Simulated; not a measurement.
# TiPt: a response run at many settings, part 2 of 4

The task, for TiPt: relax the cell, tighten the relaxation for response calculations and vary one setting at a time.

DFT LDA, scalar-relativistic, plane waves, PAW. Earlier steps stand in the parts before.

## (4) Relaxing cell and atoms

Contents of input.yaml:

```yaml
crystal:
  lattice:
    - [3.1117019592, 0.0, 0.0]
    - [0.0, 3.1117019592, 0.0]
    - [0.0, 0.0, 3.1117019592]
  atoms:
    - { symbol: Ti, position: [0.5, 0.5, 0.5] }
    - { symbol: Pt, position: [0.0, 0.0, 0.0] }
basis:
  ecutwfc: 420
kpoints:
  mp_grid: { grid: [14, 14, 14] }
hamiltonian:
  xc: lda
scf:
  occupations: { method: gaussian, width: 0.1 }
output:
  forces: true
  stress: true
  eigenvalues: true
  write_density: true
  write_potential: true
  elf: true
  volumetric_format: npy
relax:
  adjacent_minimum: "off"
  f_tol: 0.005
  max_steps: 80
  cell: { stress_tol: 0.05 }
```

Started as:

```console
$ dft run input.yaml --threads 1 --pin off --max-ram 2560MiB --backend cpu --events-out ev --progress --plain --runs-dir out
```

Log:

```text
Warning: RAYON_NUM_THREADS=1 ignored (pool sized by the plan → 1); use --threads N
Engine: dft, aarch64-unknown-linux-gnu
Pseudopotentials: kind: paw
Pseudopotential: Ti, paw, valence charge 12, recommended cutoff 420 eV (normal), Ti.paw
Pseudopotential: Pt, paw, valence charge 18, recommended cutoff 420 eV (normal), Pt.paw
Functional definition: SPW92
  exchange = slater_x
  correlation = pw_c
Crystal: 2 atoms, lattice volume = 30.130 Å³
Basis set: ecut = 420 eV, 619 PW (Γ)
Bands: 19, of which v1, the nominal top of the filled ones, is band 15 counted from 1 (14 counted from 0)
Symmetry: 48 space group operations
Space group: Pm-3m (ITA 221), of the structure as read, at distance tolerance 3.1e-5 Å
k-points: 120 of 2744
Non-local potential: Ti, projectors of the file, l = 0: 3, l = 1: 2, l = 2: 3, l = 3: 1
Non-local potential: Pt, projectors of the file, l = 0: 3, l = 1: 2, l = 2: 2, l = 3: 1
PAW form: soft (Blöchl's): semilocal exchange-correlation on the pseudo side does not see the compensation charge
PAW frozen core: Ti, regenerated for the run's functional, and the local potential with it (the file was generated under x = pbe(κ = 0.804, μ = 0.2195149727645171), c = pbe(β = 0.06672455060314922))
PAW frozen core: Pt, regenerated for the run's functional, and the local potential with it (the file was generated under x = pbe(κ = 0.804, μ = 0.2195149727645171), c = pbe(β = 0.06672455060314922))
PAW one-centre angular grid: Ti, 590 points (default); XC on 64 Gauss nodes
PAW one-centre angular grid: Pt, 590 points (default); XC on 64 Gauss nodes
Initial density: superposition of atomic densities (neutral atoms: chi_scale 0, normalization atom), corrected by the library's trained network
Initial wavefunctions: pseudopotential atomic-orbital guess
Functional: x = slater, c = lda
SCF iter   1: F=—  HF=-14696.892824 eV  |F-HF|=—  |Δ(HF+E_count)|=         —  Δρ=8.39e-3  dr2=1.22e-2  ethr=1.77e-3  ⟨swp⟩=4.3  Hψ=8916  notcnv=0
preconditioner: auto → none  [metal: Δε(μ)=0.008 eV  Ē_g=5.284 eV  σ=0.100 eV  W_gap=0.05  n_scr=6 (ndim 8)  ℏωp=25.3 eV  f_vac=0.000  D(μ)=2.86/eV (n_scr^D=32)  sad-step TF]
SCF iter   2: F=—  HF=-14696.890734 eV  |F-HF|=—  |Δ(HF+E_count)|=   2.09e-3  Δρ=4.05e-3  dr2=2.61e-3  ethr=4.07e-5  ⟨swp⟩=2.5  Hψ=4542  notcnv=0  defer=6
SCF iter   3: F=—  HF=-14696.889993 eV  |F-HF|=—  |Δ(HF+E_count)|=   7.41e-4  Δρ=3.77e-4  dr2=3.92e-5  ethr=8.69e-6  ⟨swp⟩=2.2  Hψ=3454  notcnv=0  defer=6
SCF iter   4: F=—  HF=-14696.889989 eV  |F-HF|=—  |Δ(HF+E_count)|=   3.26e-6  Δρ=1.01e-4  dr2=2.91e-6  ethr=1.31e-7  ⟨swp⟩=2.0  Hψ=3114  notcnv=0  defer=6
iter 5 did not close the SCF: its close was put off for the readings that it lacked (scf_convergence_deferred on its scf_iter line)
SCF iter   5: F=-14696.889989 eV  HF=-14696.889989 eV  |F-HF|=4.69e-9  |Δ(HF+E_count)|=   5.91e-7  Δρ=1.27e-5  dr2=4.20e-8  ethr=9.72e-9  ⟨swp⟩=2.2  Hψ=3632  notcnv=0  defer=6
SCF iter   6: F=-14696.889989 eV  HF=-14696.889989 eV  |F-HF|=2.98e-10  |Δ(HF+E_count)|=   1.13e-8  Δρ=1.47e-6  dr2=3.28e-10  ethr=1.40e-10  ⟨swp⟩=4.7  Hψ=11659  notcnv=0
SCF 1 converged in 6 iterations: F = -14696.889989 eV  dr2 = 3.28e-10
relax step   1: F+E_penalty+E_count = -14696.88998882 eV  Δ(F+E_penalty+E_count) = +0.000e0 eV  max|allowed force component| = 2.321e-29 eV/Å  Δτ_max = 0.0000 Å  P = +0.526 GPa  Ω = 30.130 Å³  (6 SCF iters, dr2 threshold 1.00e-7 eV, accepted)
Crystal: 2 atoms, lattice volume = 30.287 Å³
Initial density: handed on by an earlier stage of this run
Initial wavefunctions: those handed on with the density
iter 1 solved again at ethr=4.64e-6 eV; its pass at ethr=3.10e-3 eV (dr2=1.39e-3 eV) is discarded
SCF iter   1: F=—  HF=-14696.890085 eV  |F-HF|=—  |Δ(HF+E_count)|=         —  Δρ=1.61e-3  dr2=1.43e-3  ethr=4.64e-6  ⟨swp⟩=1.0  Hψ=9608  notcnv=0
preconditioner: auto → none  [metal: Δε(μ)=0.009 eV  Ē_g=5.239 eV  σ=0.100 eV  W_gap=0.05  n_scr=6 (ndim 8)  ℏωp=25.2 eV  f_vac=0.000  D(μ)=2.93/eV (n_scr^D=32)]
SCF iter   2: F=—  HF=-14696.889922 eV  |F-HF|=—  |Δ(HF+E_count)|=   1.62e-4  Δρ=5.90e-4  dr2=1.79e-4  ethr=4.64e-6  ⟨swp⟩=1.1  Hψ=2287  notcnv=0
SCF iter   3: F=—  HF=-14696.889894 eV  |F-HF|=—  |Δ(HF+E_count)|=   2.86e-5  Δρ=8.58e-5  dr2=3.49e-6  ethr=5.98e-7  ⟨swp⟩=1.8  Hψ=2534  notcnv=0
iter 4 did not close the SCF: its close was put off for the readings that it lacked (scf_convergence_deferred on its scf_iter line)
SCF iter   4: F=-14696.889893 eV  HF=-14696.889893 eV  |F-HF|=1.47e-8  |Δ(HF+E_count)|=   2.18e-7  Δρ=1.90e-5  dr2=6.14e-8  ethr=1.16e-8  ⟨swp⟩=2.0  Hψ=2876  notcnv=0
iter 5 did not close the SCF: its close was put off for the readings that it lacked (scf_convergence_deferred on its scf_iter line)
SCF iter   5: F=-14696.889893 eV  HF=-14696.889893 eV  |F-HF|=1.79e-9  |Δ(HF+E_count)|=   3.74e-9  Δρ=2.71e-6  dr2=2.28e-9  ethr=2.05e-10  ⟨swp⟩=2.1  Hψ=3709  notcnv=0
SCF iter   6: F=-14696.889893 eV  HF=-14696.889893 eV  |F-HF|=2.44e-10  |Δ(HF+E_count)|=  1.35e-10  Δρ=8.85e-7  dr2=2.74e-10  ethr=7.59e-12  ⟨swp⟩=4.0  Hψ=11259  notcnv=0
SCF 2 converged in 6 iterations: F = -14696.889893 eV  dr2 = 2.74e-10
relax step   2: F+E_penalty+E_count = -14696.88989346 eV  Δ(F+E_penalty+E_count) = +9.535e-5 eV  max|allowed force component| = 9.368e-30 eV/Å  Δτ_max = 0.0000 Å  P = -0.605 GPa  Ω = 30.287 Å³  energy of the carried Pulay correction = -5.367e-5 eV  (6 SCF iters, dr2 threshold 2.00e-7 eV, rejected (line search))
Crystal: 2 atoms, lattice volume = 30.203 Å³
iter 1 solved again at ethr=1.35e-6 eV; its pass at ethr=3.10e-3 eV (dr2=4.05e-4 eV) is discarded
SCF iter   1: F=—  HF=-14696.890137 eV  |F-HF|=—  |Δ(HF+E_count)|=         —  Δρ=8.62e-4  dr2=4.09e-4  ethr=1.35e-6  ⟨swp⟩=1.0  Hψ=9388  notcnv=0
preconditioner: auto → none  [metal: Δε(μ)=0.010 eV  Ē_g=5.235 eV  σ=0.100 eV  W_gap=0.05  n_scr=6 (ndim 8)  ℏωp=25.3 eV  f_vac=0.000  D(μ)=2.92/eV (n_scr^D=32)]
SCF iter   2: F=—  HF=-14696.890093 eV  |F-HF|=—  |Δ(HF+E_count)|=   4.39e-5  Δρ=3.19e-4  dr2=5.23e-5  ethr=1.35e-6  ⟨swp⟩=1.1  Hψ=2286  notcnv=0
SCF iter   3: F=—  HF=-14696.890085 eV  |F-HF|=—  |Δ(HF+E_count)|=   8.33e-6  Δρ=4.72e-5  dr2=1.07e-6  ethr=1.74e-7  ⟨swp⟩=1.8  Hψ=2532  notcnv=0
SCF iter   4: F=—  HF=-14696.890083 eV  |F-HF|=—  |Δ(HF+E_count)|=   1.52e-6  Δρ=1.01e-5  dr2=1.71e-8  ethr=3.56e-9  ⟨swp⟩=2.1  Hψ=2886  notcnv=0
SCF iter   5: F=—  HF=-14696.890083 eV  |F-HF|=—  |Δ(HF+E_count)|=  9.15e-10  Δρ=1.41e-6  dr2=5.82e-10  ethr=5.71e-11  ⟨swp⟩=2.1  Hψ=3737  notcnv=0
SCF iter   6: F=—  HF=-14696.890083 eV  |F-HF|=—  |Δ(HF+E_count)|=  4.55e-11  Δρ=4.44e-7  dr2=6.61e-11  ethr=1.94e-12  ⟨swp⟩=2.0  Hψ=4073  notcnv=0
SCF iter   7: F=-14696.890083 eV  HF=-14696.890083 eV  |F-HF|=9.09e-12  |Δ(HF+E_count)|=  1.09e-11  Δρ=1.06e-7  dr2=3.72e-12  ethr=1.00e-12  ⟨swp⟩=5.0  Hψ=8804  notcnv=0
SCF 3 converged in 7 iterations: F = -14696.890083 eV  dr2 = 3.72e-12
relax step   3: F+E_penalty+E_count = -14696.89008325 eV  Δ(F+E_penalty+E_count) = -9.443e-5 eV  max|allowed force component| = 8.415e-30 eV/Å  Δτ_max = 0.0000 Å  P = -0.003 GPa  Ω = 30.203 Å³  energy of the carried Pulay correction = -2.492e-5 eV  (7 SCF iters, accepted)
Initial wavefunctions: pseudopotential atomic-orbital guess (no wavefunctions were taken with the density)
iter 1 solved again at ethr=8.45e-9 eV; its pass at ethr=3.10e-3 eV (dr2=2.53e-6 eV) is discarded
SCF iter   1: F=—  HF=-14696.890107 eV  |F-HF|=—  |Δ(HF+E_count)|=         —  Δρ=4.02e-6  dr2=7.29e-10  ethr=8.45e-9  ⟨swp⟩=3.4  Hψ=16087  notcnv=0
preconditioner: auto → none  [metal: Δε(μ)=0.010 eV  Ē_g=5.243 eV  σ=0.100 eV  W_gap=0.06  n_scr=6 (ndim 8)  ℏωp=25.3 eV  f_vac=0.000  D(μ)=2.92/eV (n_scr^D=32)]
SCF iter   2: F=—  HF=-14696.890107 eV  |F-HF|=—  |Δ(HF+E_count)|=   6.98e-8  Δρ=1.95e-6  dr2=1.80e-10  ethr=2.43e-12  ⟨swp⟩=2.0  Hψ=4100  notcnv=0
iter 3 did not close the SCF: its close was put off for the readings that it lacked (scf_convergence_deferred on its scf_iter line)
SCF iter   3: F=-14696.890107 eV  HF=-14696.890107 eV  |F-HF|=3.64e-12  |Δ(HF+E_count)|=  8.37e-11  Δρ=1.31e-7  dr2=3.26e-12  ethr=1.00e-12  ⟨swp⟩=2.0  Hψ=2399  notcnv=0
iter 4 did not close the SCF: its close was put off for the readings that it lacked (scf_convergence_deferred on its scf_iter line)
SCF iter   4: F=-14696.890107 eV  HF=-14696.890107 eV  |F-HF|=9.09e-12  |Δ(HF+E_count)|=  5.46e-12  Δρ=4.35e-8  dr2=4.29e-13  ethr=1.00e-12  ⟨swp⟩=1.0  Hψ=2280  notcnv=0
iter 5 did not close the SCF: its close was put off for the readings that it lacked (scf_convergence_deferred on its scf_iter line)
SCF iter   5: F=-14696.890107 eV  HF=-14696.890107 eV  |F-HF|=1.09e-11  |Δ(HF+E_count)|=  1.82e-12  Δρ=1.55e-8  dr2=3.98e-14  ethr=1.00e-12  ⟨swp⟩=1.0  Hψ=2280  notcnv=0
iter 6 did not close the SCF: its close was put off for the readings that it lacked (scf_convergence_deferred on its scf_iter line)
SCF iter   6: F=-14696.890107 eV  HF=-14696.890107 eV  |F-HF|=5.46e-12  |Δ(HF+E_count)|=  9.09e-12  Δρ=2.37e-9  dr2=6.40e-16  ethr=1.00e-12  ⟨swp⟩=1.0  Hψ=2280  notcnv=0
SCF iter   7: F=-14696.890107 eV  HF=-14696.890107 eV  |F-HF|=1.82e-12  |Δ(HF+E_count)|=  3.64e-12  Δρ=4.34e-10  dr2=4.20e-17  ethr=1.00e-12  ⟨swp⟩=1.9  Hψ=5822  notcnv=0
SCF 4 converged in 7 iterations: F = -14696.890107 eV  dr2 = 4.20e-17
relax step   4: F+E_penalty+E_count = -14696.89010688 eV  Δ(F+E_penalty+E_count) = -2.363e-5 eV  max|allowed force component| = 4.930e-30 eV/Å  Δτ_max = 0.0000 Å  P = -0.002 GPa  Ω = 30.203 Å³  stress off target by 2.02e-3 GPa  SCF on the basis re-selected at this cell (its energy is not comparable with the rows above)  (7 SCF iters)
basis re-selected at this cell: Δ(F+E_penalty+E_count) = -2.363e-5 eV, ΔP = +0.001 GPa vs the last step (what re-selecting the basis moved, of the pressure what is left beyond the Pulay correction that the steps carried, after the strain that the cell walked since its last selection, with what the two solves' SCF thresholds leave and, on support functions, any second-order correction that the steps lacked; it is no measure of the basis error at this ecutwfc). This SCF's stress stands 2.02e-3 GPa from its target on what of the cell is left free (relax.cell.stress_tol is 5.00e-2 GPa) and its largest allowed force component is 4.93e-30 eV/Å (relax.f_tol is 5.00e-3 eV/Å): within both
SCF converged after 7 iterations
Free energy (F): -14696.890107 eV
Harris-Foulkes:  -14696.890107 eV  (|F-HF|=1.82e-12)
Internal energy: -14696.875507 eV  (E = F + TS)
E sigma→0 (E₀):  -14696.882807 eV
Entropy (-TS):   -0.014600 eV (-7.300 meV/atom)
Fermi energy:    19.752668 eV
--- Per-component energies (eV) ---
  E_band       = -294.096396
  E_kinetic    = 913.960946
  E_local      = -2313.252310  (includes V_loc(G=0)·N_el)
  E_nonlocal   = 217.014636
  E_hartree    = 891.331055
  E_xc         = -359.338194
  E_vxc        = -427.340011  (∫ρ·V_xc dr)
  E_paw        = -10176.555924  (= ΣΔE_a)
  E_vpaw       = -467.142037  (= ΣTr[D̂ρ^β])
  E_aug_tail   = 0.000272  (compensation charges beyond the density's cutoff)
  E_ewald      = -3870.825807
  E_core_change = 0.789820  (= ΣΔE_core)
  E_smearing   = -0.014600  (= −TS)
  E_closure    = -0.000000  (closes the sum)
  Σ components = -14696.890107   (vs F -14696.890107, Δ=0.00e0)
--- Forces (eV/Å), atoms counted from 1 ---
  atom   1  Ti     0.00000000     0.00000000     0.00000000
  atom   2  Pt     0.00000000    -0.00000000    -0.00000000
  max |Σ_I F_I| component: 9.07e-30 eV/Å
--- Stress (GPa, compression-positive) ---
       -0.002017      -0.000000      -0.000000
       -0.000000      -0.002017       0.000000
       -0.000000       0.000000      -0.002017
  P = ⅓ Tr σ = -0.0020 GPa (-0.020 kbar)
--- Band table (eV; the first three rows and the last of 120) ---
  k-point 0: bands = ["-79.3899", "-37.1742", "-33.4869", "-33.4869", "-33.4869", "-13.6380", "-13.6380", "-13.6380", "10.6490", "13.6061", "13.6061", "16.5218", "16.5218", "16.5218", "20.4118", "20.4118", "22.1807", "22.1807", "22.1807"]
  k-point 1: bands = ["-79.3898", "-37.1737", "-33.4896", "-33.4866", "-33.4866", "-13.6492", "-13.6377", "-13.6377", "10.7531", "13.6474", "13.6773", "16.4993", "16.4993", "16.5478", "20.3296", "20.4398", "21.9965", "21.9965", "22.1353"]
  k-point 2: bands = ["-79.3896", "-37.1724", "-33.4970", "-33.4857", "-33.4857", "-13.6803", "-13.6367", "-13.6367", "11.0565", "13.7678", "13.8837", "16.4372", "16.4372", "16.6227", "20.0954", "20.5083", "21.5536", "21.5536", "22.0061"]
  k-point 119: bands = ["-79.3843", "-37.1163", "-33.5419", "-33.5419", "-33.5419", "-13.8102", "-13.8102", "-13.8102", "14.6844", "14.6844", "14.6844", "17.5765", "17.5765", "17.5765", "18.2633", "18.2633", "22.1281", "22.1281", "23.9432"]
--- Relaxed structure (3 steps of the walk, 2 accepted, 1 SCFs on fresh bases) ---
  F+E_penalty+E_count = -14696.89010688 eV   max|allowed force component| = 4.930e-30 eV/Å   (the final SCF, on the basis selected at the relaxed cell)
  cell:  # Å, volume = 30.2028 Å³
    - [3.114219818527735, 0.0, 1.6049416203226965e-35]
    - [-3.209883240645393e-35, 3.114219818527735, 1.6049416203226965e-35]
    - [-1.6049416203226965e-35, 1.6049416203226965e-35, 3.114219818527735]
  atoms:
    - { symbol: Ti, position: [0.5, 0.5, 0.5] }
    - { symbol: Pt, position: [3.65755965210328e-99, 2.9318479072655705e-49, -3.5182174887186844e-48] }
```

It took 29 s on 1 thread of Arm Neoverse N1, shared host; peak memory 0.43 GiB.

Relaxation path:

| step | energy from step 1 (eV/cell) | largest force component (eV/Å) | pressure (GPa) | volume (Å³) |
| --- | --- | --- | --- | --- |
| 1 | 0.0000 | 0.0000 | 0.53 | 30.13 |
| 2 | 0.0001 | 0.0000 | -0.61 | 30.29 |
| 3 | -0.0001 | 0.0000 | 0.00 | 30.20 |
| 4 | -0.0001 | 0.0000 | 0.00 | 30.20 |

Step 1 is the start. Step 4 repeats the geometry before it on a plane-wave basis chosen anew for that cell, so its energy need not be comparable with the rows above. Step 2 was tried and not accepted.

|  | before | after | change |
| --- | --- | --- | --- |
| a (Å) | 3.112 | 3.114 | +0.1 % |
| b (Å) | 3.112 | 3.114 | +0.1 % |
| c (Å) | 3.112 | 3.114 | +0.1 % |
| volume (Å³/atom) | 15.06 | 15.10 | +0.2 % |
| shortest distance (Å) | 2.695 | 2.697 | +0.1 % |
| space group (0.01 Å) | Pm-3m | Pm-3m | same |

Forces and stress were held to the start's 48 operations: a distortion of lower symmetry was not tested.

Density in a lattice plane of the grid's cell (edges 3.11 and 3.11 Å, at 0.000 of the third edge), which holds Pt.

Values in e/Å³, 12 rows by 12 columns:
```
10.54  8.96  5.42  1.95  0.67  0.33  0.26  0.33  0.67  1.95  5.42  8.96
 6.63  5.42  3.06  1.14  0.50  0.29  0.24  0.29  0.50  1.14  3.06  5.42
 2.44  1.95  1.14  0.58  0.35  0.25  0.21  0.25  0.35  0.58  1.14  1.95
 0.77  0.67  0.50  0.35  0.26  0.21  0.19  0.21  0.26  0.35  0.50  0.67
 0.35  0.33  0.29  0.25  0.21  0.18  0.17  0.18  0.21  0.25  0.29  0.33
 0.27  0.26  0.24  0.21  0.19  0.17  0.16  0.17  0.19  0.21  0.24  0.26
 0.35  0.33  0.29  0.25  0.21  0.18  0.17  0.18  0.21  0.25  0.29  0.33
 0.77  0.67  0.50  0.35  0.26  0.21  0.19  0.21  0.26  0.35  0.50  0.67
 2.44  1.95  1.14  0.58  0.35  0.25  0.21  0.25  0.35  0.58  1.14  1.95
 6.63  5.42  3.06  1.14  0.50  0.29  0.24  0.29  0.50  1.14  3.06  5.42
10.54  8.96  5.42  1.95  0.67  0.33  0.26  0.33  0.67  1.95  5.42  8.96
12.14 10.54  6.63  2.44  0.77  0.35  0.27  0.35  0.77  2.44  6.63 10.54
```
Columns run along the first of these edges and rows up along the second, over one cell in 12 and 12 even steps from the bottom left corner. Atoms in the plane (fractional): Pt at (1.00, 1.00).

ELF in the same plane.

Ten even steps from ' ' (0.21) to '@' (0.69):
```
@@@@@@@@%%##++--::..............::--++##%%@@@@@@
@@@@@@@@%%**==--::..............::--==**%%@@@@@@
@@@@%%%%**++--::::::::::..::::::::::--++**%%%%@@
%%####**++--::::::::::::::::::::::::::--++**####
++++++==--::::::::--::::::::::--::::::::--==++++
----::::::::::------::::::::::------::::::::::--
........::::::----::::......::::----::::::......
........::::::::::::..........::::::::::::......
........::::::::::....      ....::::::::::......
........::::::::....          ....::::::::......
........::::::::::....      ....::::::::::......
........::::::::::::..........::::::::::::......
........::::::----::::......::::----::::::......
----::::::::::------::::::::::------::::::::::--
++++++==--::::::::--::::::::::--::::::::--==++++
%%####**++--::::::::::::::::::::::::::--++**####
@@@@%%%%**++--::::::::::..::::::::::--++**%%%%@@
@@@@@@@@%%**==--::..............::--==**%%@@@@@@
@@@@@@@@%%##++--::..............::--++##%%@@@@@@
@@@@@@@@@@##++--::..............::--++##@@@@@@@@
```
Columns run along the first of these edges and rows up along the second, over one cell in 24 and 20 even steps from the bottom left corner. Atoms in the plane (fractional): Pt at (1.00, 1.00).

Both are smooth fields of the valence electrons: close to the nuclei they are not physical.

## (5) Changed: xc_grid 3

Contents of input.yaml:

```yaml
crystal:
  lattice:
    - [3.1142198185, 0.0, 0.0]
    - [0.0, 3.1142198185, 0.0]
    - [0.0, 0.0, 3.1142198185]
  atoms:
    - { symbol: Ti, position: [0.5, 0.5, 0.5] }
    - { symbol: Pt, position: [0.0, 0.0, 0.0] }
basis:
  ecutwfc: 420
  xc_grid: 3
kpoints:
  mp_grid: { grid: [14, 14, 14] }
hamiltonian:
  xc: lda
scf:
  occupations: { method: gaussian, width: 0.1 }
output:
  forces: true
  eigenvalues: true
  stress: true
```

Started as:

```console
$ dft run input.yaml --threads 1 --pin off --max-ram 2560MiB --backend cpu --events-out ev --progress --plain --runs-dir out
```

Log, cut to the lines that bear on the results:

```text
Warning: RAYON_NUM_THREADS=1 ignored (pool sized by the plan → 1); use --threads N
[...]
Pseudopotentials: kind: paw
Pseudopotential: Ti, paw, valence charge 12, recommended cutoff 420 eV (normal), Ti.paw
Pseudopotential: Pt, paw, valence charge 18, recommended cutoff 420 eV (normal), Pt.paw
Functional definition: SPW92
[...]
Crystal: 2 atoms, lattice volume = 30.203 Å³
[...]
--- Stress (GPa, compression-positive) ---
       -0.001974      -0.000000       0.000000
       -0.000000      -0.001974      -0.000000
        0.000000       0.000000      -0.001974
  P = ⅓ Tr σ = -0.0020 GPa (-0.020 kbar)
--- Band table (eV; the first three rows and the last of 120) ---
  k-point 0: bands = ["-79.3899", "-37.1742", "-33.4869", "-33.4869", "-33.4869", "-13.6380", "-13.6380", "-13.6380", "10.6490", "13.6061", "13.6061", "16.5218", "16.5218", "16.5218", "20.4118", "20.4118", "22.1807", "22.1807", "22.1807"]
[...]
```

Run time: 6 s. Hardware: 1 thread of Arm Neoverse N1, shared host; peak memory 0.41 GiB.

| run | ending | energy change | pressure (GPa) | gap (eV) | force (eV/Å) | cycles | time |
| --- | --- | --- | --- | --- | --- | --- | --- |
| step 4 | converged | 0 | 0.0 | 0.00 | 0.00 | - | 29 s |
| variant | converged | 0.0 meV/atom | 0.0 | 0.00 | 0.00 | 6 | 6 s |

Changing the numerical grids hardly moves the energy: 0.0 meV/atom.

(Continued in part 3 of 4.)
